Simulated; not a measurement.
The system is Ba2NF.

```
Ba F N
1.0
     4.10820    0.00000    0.00000
     0.00000    4.10820    0.00000
     0.00000    0.00000    5.59876
Ba F N
2 1 1
Direct
  0.50000 0.50000 0.50000
  0.00000 0.00000 0.00000
  0.50000 0.50000 0.00000
  0.00000 0.00000 0.50000
```

The cell comes from a database or a generator and needn't be the stable form of this composition.

Base run:

```yaml
Program: an electronic-structure code
Functional: HSE06 form with a typed share of exact exchange
Potentials_or_basis: built-in PAW
Cutoff: "420 eV (not typed: the program's choice for these potentials)"
k_mesh: 4 × 4 × 3
Occupations: fermi-dirac, width 0.05 eV
Spin: no spin polarisation
```

Its results: band gap on the k mesh 1.19 eV, direct; pressure -2.9 GPa.

Problem. The run is repeated on the same cell with these changes: share of exact exchange from 0.5 to 0.25. What comes out?

Solution. Band gap on the k mesh 0.32 eV, indirect (least direct gap 0.35 eV); pressure -1.8 GPa.

Caveats: odd divisions of the mesh miss points on the zone boundary, where band edges often lie, so the gap on the mesh can be too wide; spin-orbit coupling is left out, which moves the levels of the heavy elements; the PAW data sets come from PBE, with cores solved anew for the run's functional, which leaves a small shift of forces and pressure; the thresholds are loose for stress.

A k mesh can miss the band edges.

Time and hardware: of two timed runs behind this (inputs of 4 atoms), the shorter took 54 s of wall time and the longer 55 s, on 2 threads of Intel Xeon at 2.7 GHz. Launch command: `dft run input.yaml --threads 2 --pin off --max-ram 5632MiB --backend cpu --events-out ev --progress --plain --runs-dir out`. The hosts were shared with other jobs. The program was a development build.
